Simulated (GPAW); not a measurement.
Here is a GPAW 26.7.0 calculation.

File run.py:

```python
from ase.eos import EquationOfState
from ase.io import Trajectory, read
from ase.units import GPa
from gpaw import GPAW, PW, setup_paths

setup_paths.insert(0, '.')

atoms = read('Cr.cif')
atoms.set_initial_magnetic_moments([3.0])

traj = Trajectory('eos.traj', 'w')
volumes, energies = [], []
for x in [0.94, 0.96, 0.98, 1.0, 1.02, 1.04, 1.06]:
    a = atoms.copy()
    a.set_cell(atoms.cell * x**(1 / 3), scale_atoms=True)
    calc = GPAW(mode=PW(600),
                xc='PBEsol',
                kpts={'size': (10, 10, 10), 'gamma': True},
                occupations={'name': 'fermi-dirac', 'width': 0.05},
                nbands=11,
                convergence={'density': 1e-05, 'energy': 1e-05},
                maxiter=150,
                txt=f'eos-{x:.2f}.txt')
    a.calc = calc
    energies.append(a.get_potential_energy(force_consistent=True))
    volumes.append(a.get_volume())
    p = -a.get_stress()[:3].mean() / GPa
    calc.write(f'eos-{x:.2f}.gpw')
    traj.write(a)
    print(f'{x:.2f} {volumes[-1]:10.4f} A^3 {energies[-1]:14.6f} eV {p:9.3f} GPa', flush=True)

v0, e0, B = EquationOfState(volumes, energies, eos='birchmurnaghan').fit()
print(f'V0 = {v0:.4f} A^3, E0 = {e0:.6f} eV, B0 = {B / GPa:.2f} GPa')
```

The input Cr.cif:

```cif
data_Cr
_cell_length_a 2.57114226
_cell_length_b 2.57114226
_cell_length_c 2.57114226
_cell_angle_alpha 109.47122063
_cell_angle_beta 109.47122063
_cell_angle_gamma 109.47122063
_space_group_name_H-M_alt 'P1'
_space_group_name_Hall 'P 1'
_space_group_IT_number 1
loop_
_space_group_symop_operation_xyz
'x,y,z'
loop_
_atom_site_label
_atom_site_type_symbol
_atom_site_symmetry_multiplicity
_atom_site_Wyckoff_symbol
_atom_site_fract_x
_atom_site_fract_y
_atom_site_fract_z
_atom_site_occupancy
Cr1 Cr 1 a 0.0000000000 0.0000000000 0.0000000000 1
```

Potentials or basis: PAW data sets generated in the run's folder for this functional, pw.

Launch:

```bash
$ gpaw-setup -f PBEsol Cr
$ OMP_NUM_THREADS=1 python run.py
```

Question: Estimate the bulk modulus.

Answer: 283 GPa (rough).

Question: Predict the equilibrium volume.

Answer: 11.16 Å³/atom (rough: see the caveat).

Energy against volume, from the lowest point:
| volume (Å³/atom) | energy (meV/atom) |
| --- | --- |
| 12.299 | 0.00 |
| 12.561 | 39.13 |
| 12.823 | 83.72 |
| 13.084 | 133.02 |
| 13.346 | 186.56 |
| 13.608 | 243.82 |
| 13.870 | 304.17 |

Caveat: the minimum lies near or beyond the end of the volumes run.

Timing: the PBEsol equation of state behind this took 70 s on one thread of Intel Xeon Platinum 8488C (Sapphire Rapids). The host was shared with other jobs.
